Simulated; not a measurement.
AlGaP$_{2}$: how the free axis answers a strain

AlGaP$_{2}$, P-4m2, a = 3.896 Å, c = 5.502 Å. The structure is a Materials Project entry; whether it is the stable form wasn't checked. The program: PBE, PAW, 420 eV, Γ-centred 8×8×6 mesh on 4 atoms, Gaussian smearing 0.02 eV; no spin polarisation. Series: uniaxial strain along c, with a, b and atoms relaxed; x is the strain in per cent. y is the change of a in per cent of 3.896 Å.

```
x (%) y (%)
 -4.5      ?
 -3.0   0.99
 -1.5   0.49
  0.0   0.00
  1.5  -0.44
  3.0  -0.88
  4.5  -1.28
```

**Question.** Fit y = c1 x + c2 x² to the other rows, say what c1 measures, and predict the missing y.

**Answer.** Least squares on the rows shown. y = −0.3117 x + 0.006166 x². So −c1 = 0.312 is Poisson's ratio for this pair of axes. At x = -4.5 the fit asked for gives 1.53 %. The run gave 1.51 %, so the fit is 0.02 % too high, a small miss on the scale of the series.

Timing: 14 of the runs behind this (inputs of 4 atoms) took 2.9 to 70 s of wall time each (median 25 s), on one thread of AMD EPYC 9R45 (Zen 5) or Intel Xeon Platinum 8259CL (Skylake/Cascade Lake). The hosts were shared, so the times are rough. The program was a development build.
